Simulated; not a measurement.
Input, command and steps of a relaxation.

```yaml
crystal:
  lattice:
    - [2.5480151127, 0.0, 0.0]
    - [0.0, 2.5480151127, 0.0]
    - [0.0, 0.0, 7.8682045042]
  atoms:
    - { symbol: Ti, position: [0.0, 0.5, 0.6155325123] }
    - { symbol: Ti, position: [0.5, 0.0, 0.3844674877] }
    - { symbol: Cd, position: [0.0, 0.5, 0.1299174458] }
    - { symbol: Cd, position: [0.5, 0.0, 0.8700825542] }
basis:
  ecutwfc: 420
kpoints:
  mp_grid: { grid: [16, 16, 6] }
hamiltonian:
  xc: pbesol
scf:
  occupations: { method: gaussian, width: 0.1 }
output:
  forces: true
  stress: true
  eigenvalues: true
relax:
  adjacent_minimum: "off"
  f_tol: 0.008
  max_steps: 50
  cell: { stress_tol: 0.08, p_target: 90.0 }
```

```bash
dft run input.yaml --threads 1 --pin off --max-ram 2560MiB --backend cpu --events-out ev --progress --plain --runs-dir out
```

Computed with DFT PBEsol, scalar-relativistic, plane waves, PAW.

Of 7 frames 7 are shown, positions in Å and forces in eV/Å; the SCF threshold varies from step to step. Steps run on the plane waves of an earlier cell, with a Pulay correction in the pressure. The basis is chosen afresh for the last frame, the zero of the energies, and at times for earlier ones too; energy and pressure can step there, also at an unchanged geometry. Where two frames share a geometry here, they differ by under 2 meV/atom and 0.3 GPa. The relaxation lowers the enthalpy F + PV at the target pressure, so the free energy itself can rise. The mark taken_back stands on steps that the optimiser undid.

```xyz
4
Lattice="2.5480 0.0000 0.0000 0.0000 2.5480 0.0000 0.0000 0.0000 7.8682" Properties=species:S:1:pos:R:3:forces:R:3 pbc="T T T" step=1 free_energy_over_end_meV_per_atom=-204.07 pressure_GPa=77.29
Ti    0.0000    1.2740    4.8431    0.0000    0.0000    0.0908
Ti    1.2740    0.0000    3.0251    0.0000    0.0000   -0.0908
Cd    0.0000    1.2740    1.0222    0.0000    0.0000    0.0645
Cd    1.2740    0.0000    6.8460    0.0000    0.0000   -0.0645
4
Lattice="2.4994 0.0000 0.0000 0.0000 2.4994 0.0000 0.0000 0.0000 7.6544" Properties=species:S:1:pos:R:3:forces:R:3 pbc="T T T" step=2 free_energy_over_end_meV_per_atom=261.54 pressure_GPa=106.11 taken_back
Ti    0.0000    1.2497    4.7291    0.0000    0.0000   -0.4827
Ti    1.2497    0.0000    2.9253    0.0000    0.0000    0.4827
Cd    0.0000    1.2497    0.9885    0.0000    0.0000    0.1903
Cd    1.2497    0.0000    6.6659    0.0000    0.0000   -0.1903
4
Lattice="2.5246 0.0000 0.0000 0.0000 2.5246 0.0000 0.0000 0.0000 7.7818" Properties=species:S:1:pos:R:3:forces:R:3 pbc="T T T" step=3 free_energy_over_end_meV_per_atom=-11.72 pressure_GPa=89.30
Ti    0.0000    1.2623    4.7930    0.0000    0.0000   -0.0173
Ti    1.2623    0.0000    2.9888    0.0000    0.0000    0.0173
Cd    0.0000    1.2623    1.0129    0.0000    0.0000    0.0157
Cd    1.2623    0.0000    6.7689    0.0000    0.0000   -0.0157
4
Lattice="2.5227 0.0000 0.0000 0.0000 2.5227 0.0000 0.0000 0.0000 7.7821" Properties=species:S:1:pos:R:3:forces:R:3 pbc="T T T" step=4 free_energy_over_end_meV_per_atom=-1.27 pressure_GPa=89.94
Ti    0.0000    1.2613    4.7926    0.0000    0.0000   -0.0093
Ti    1.2613    0.0000    2.9895    0.0000    0.0000    0.0093
Cd    0.0000    1.2613    1.0139    0.0000    0.0000   -0.0050
Cd    1.2613    0.0000    6.7682    0.0000    0.0000    0.0050
4
Lattice="2.5210 0.0000 0.0000 0.0000 2.5210 0.0000 0.0000 0.0000 7.7897" Properties=species:S:1:pos:R:3:forces:R:3 pbc="T T T" step=5 free_energy_over_end_meV_per_atom=1.32 pressure_GPa=90.09
Ti    0.0000    1.2605    4.7970    0.0000    0.0000   -0.0035
Ti    1.2605    0.0000    2.9927    0.0000    0.0000    0.0035
Cd    0.0000    1.2605    1.0151    0.0000    0.0000   -0.0054
Cd    1.2605    0.0000    6.7747    0.0000    0.0000    0.0054
4
Lattice="2.5200 0.0000 0.0000 0.0000 2.5200 0.0000 0.0000 0.0000 7.7972" Properties=species:S:1:pos:R:3:forces:R:3 pbc="T T T" step=6 free_energy_over_end_meV_per_atom=-0.18 pressure_GPa=90.00
Ti    0.0000    1.2600    4.8015    0.0000    0.0000    0.0001
Ti    1.2600    0.0000    2.9958    0.0000    0.0000   -0.0001
Cd    0.0000    1.2600    1.0159    0.0000    0.0000    0.0002
Cd    1.2600    0.0000    6.7813    0.0000    0.0000   -0.0002
4
Lattice="2.5200 0.0000 0.0000 0.0000 2.5200 0.0000 0.0000 0.0000 7.7972" Properties=species:S:1:pos:R:3:forces:R:3 pbc="T T T" step=7 free_energy_over_end_meV_per_atom=0.00 pressure_GPa=90.01
Ti    0.0000    1.2600    4.8015    0.0000    0.0000    0.0003
Ti    1.2600    0.0000    2.9958    0.0000    0.0000   -0.0003
Cd    0.0000    1.2600    1.0159    0.0000    0.0000    0.0001
Cd    1.2600    0.0000    6.7813    0.0000    0.0000   -0.0001
```

It took 2.4 min on 1 thread of Arm Neoverse V1, on a shared host, peak memory 0.54 GiB.